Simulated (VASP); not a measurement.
Nb2AsC:

```
Nb As C
1.0
     3.35724    0.00000    0.00000
    -1.67862    2.90746    0.00000
     0.00000    0.00000   11.93196
Nb As C
4 2 2
Direct
  0.33333 0.66667 0.09467
  0.66667 0.33333 0.59467
  0.66667 0.33333 0.90533
  0.33333 0.66667 0.40533
  0.33333 0.66667 0.75000
  0.66667 0.33333 0.25000
  0.00000 0.00000 0.00000
  0.00000 0.00000 0.50000
```

The cell comes from a database or a generator and needn't be the stable form of this composition.

| Quantity | Value |
| --- | --- |
| Program | VASP 6.6.1 |
| Task | single point |
| Functional | PBE |
| Potentials or basis | VASP PAW PBE potentials, release 64 (Nb_sv, As, C) |
| Cutoff | 520 eV |
| k mesh | 9 × 9 × 3 |
| Occupations | fermi-dirac, width 0.05 eV |
| Spin | no spin polarisation |

On this cell: pressure -1.9 GPa; largest force 0.313 eV/Å; band gap on the k mesh none (metal or under the smearing width).

The same run follows on a disturbed copy (atoms moved at random, drawn with an rms of 0.05 Å):

```
Nb As C
1.0
     3.35724    0.00000    0.00000
    -1.67862    2.90746    0.00000
     0.00000    0.00000   11.93196
Nb As C
4 2 2
Direct
  0.32165 0.66605 0.09406
  0.67598 0.34063 0.59520
  0.65948 0.31513 0.90675
  0.33510 0.67668 0.40348
  0.34854 0.67761 0.74800
  0.67390 0.34247 0.24554
  0.00905 0.00297 0.99626
  0.99939 0.01153 0.49944
```

Q: What changes?

A: The energy (extrapolated to zero smearing) moves by +11.7 meV/atom; pressure -1.6 GPa; largest force 0.861 eV/Å; band gap on the k mesh none (metal or under the smearing width).

Forces on the atoms (eV/Å):
```
Nb   0.681  0.123 -0.511
Nb  -0.269  0.116 -0.645
Nb   0.148  0.780 -0.305
Nb   0.027 -0.016  0.384
As  -0.139 -0.310  0.278
As  -0.278 -0.125  0.529
C   -0.550 -0.465  0.408
C    0.380 -0.104 -0.137
```

Stress tensor (GPa, compression positive):
```
-2.28  0.04 -0.13
 0.04 -2.23 -0.43
-0.13 -0.43 -0.16
```

Cost: of two timed runs behind this (PBE single point; inputs of 8 atoms), the shorter took 3 min of wall time and the longer 15 min, on one MPI rank of Intel Xeon Platinum 8488C (Sapphire Rapids). Launch command: `mpirun -np 1 vasp_std > vasp.out`. The hosts were shared with other jobs.
